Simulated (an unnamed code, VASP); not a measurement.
**BiSe: VASP beside the unnamed code**

File INCAR:

```
SYSTEM = BiSe
ALGO = Normal
EDIFF = 1E-8
ENCUT = 520
GGA = PE
GGA_COMPAT = .False.
ISIF = 2
ISMEAR = -1
LASPH = .True.
LCHARG = .False.
LEFG = .True.
LNONCOLLINEAR = .True.
LORBIT = 11
LORBMOM = .True.
LREAL = .False.
LSORBIT = .True.
LWAVE = .False.
MAGMOM = 0 0 0 0 0 0
NBANDS = 33
NELM = 150
PREC = Accurate
SIGMA = 0.01
```

KPOINTS

```
k-points
0
Gamma
  8 8 8
  0 0 0
```

POSCAR

```
BiSe
1.0
    0.0000000000      2.9950000000      2.9950000000
    2.9950000000      0.0000000000      2.9950000000
    2.9950000000      2.9950000000      0.0000000000
Bi Se
1 1
Direct
    0.0000000000      0.0000000000      0.0000000000
    0.5000000000      0.5000000000      0.5000000000
```

Input for the unnamed code:

```yaml
crystal:
  lattice:
    - [0.0, 2.995, 2.995]
    - [2.995, 0.0, 2.995]
    - [2.995, 2.995, 0.0]
  atoms:
    - { symbol: Bi, position: [0.0, 0.0, 0.0] }
    - { symbol: Se, position: [0.5, 0.5, 0.5] }
kpoints:
  mp_grid: { grid: [8, 8, 8] }
  band_path:
    path:
      - [0.0, 0.0, 0.0]
      - [0.5, 0.0, 0.5]
      - [0.625, 0.25, 0.625]
      - [0.375, 0.375, 0.75]
      - [0.0, 0.0, 0.0]
      - [0.5, 0.5, 0.5]
      - [0.5, 0.25, 0.75]
      - [0.5, 0.0, 0.5]
    npoints: 5
scf:
  occupations: { method: fermi_dirac, width: 0.01 }
hamiltonian:
  xc: pbe
  pseudopotentials: { kind: paw_fr }
output:
  forces: true
  stress: true
  eigenvalues: true
  efg: { contact_densities: true }
magnetization:
  noncollinear: true
  spin_orbit: true
```

Alike in both runs: task electric field gradients; functional PBE; k mesh 8 × 8 × 8; occupations fermi-dirac, width 0.01 eV; non-collinear spin, spin-orbit coupling.

|  | VASP | unnamed code |
| --- | --- | --- |
| version | VASP 6.6.1 | unnamed code |
| potentials or method | VASP PAW PBE potentials, release 64 (Bi_d, Se) | PAW with the unnamed code's default frozen-core files, fully relativistic files with spin-orbit coupling |
| plane-wave cutoff (eV) | 520 | 420 |
| valence electrons in the cell | 21 | 31 |

|  | VASP | unnamed code | unnamed code less VASP |
| --- | --- | --- | --- |
| pressure (GPa) | 7.0 | 7.0 | +0.08 |
| net moment per atom (μB) | 0.00 | 0.00 | 0.000 |
| Vzz of the field gradient on the site that differs most (V/Å²) | 0.0 | 0.0 | 0.00 |

The two sets of potentials don't hold the same shells in valence.

Time and hardware:

- unnamed code: 32 s of wall time on 1 thread (processor not recorded), started by `dft run input.yaml --threads 1 --pin off --max-ram 2048MiB --backend cpu --events-out ev --progress --plain --runs-dir out`.

Each time is that of a single run on a shared host, so it is rough. A run may also have computed things that aren't shown. The unnamed code was a development build.
